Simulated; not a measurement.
The calculation used an electronic-structure code, DFT PBEsol, scalar-relativistic, plane waves, PAW.

Cutoff 420 eV; k points 12×12×8 on the computed 4-atom cell (Γ-centred); Gaussian smearing, width 0.05 eV; no spin polarisation.

Structure with the computed forces (eV/Å) in the last three columns:

```xyz
4
Lattice="4.1875 0.0000 0.0000 -2.0937 3.7210 0.0202 0.0000 0.0274 4.8739" Properties=species:S:1:pos:R:3:forces:R:3 pbc="T T T" pressure_GPa=-0.67
Sr    0.0000    0.0814   -0.0407    0.0000   -0.4750    0.2680
Al    2.0937    1.2799    2.2227    0.0000   -0.7940    0.1950
Si    0.0000    2.3645    2.8218    0.0000    1.3100   -0.4110
H     2.0937    1.2662    0.4964    0.0000   -0.0420   -0.0530
```

Stress tensor (GPa, compression positive):

```
 1.28  0.00  0.00
 0.00 -3.29  0.02
 0.00  0.02  0.00
```

Time and hardware: the PBEsol single point behind this (4 atoms in its input) took 58 s (wall time) on one thread (processor not recorded). The program was a development build.
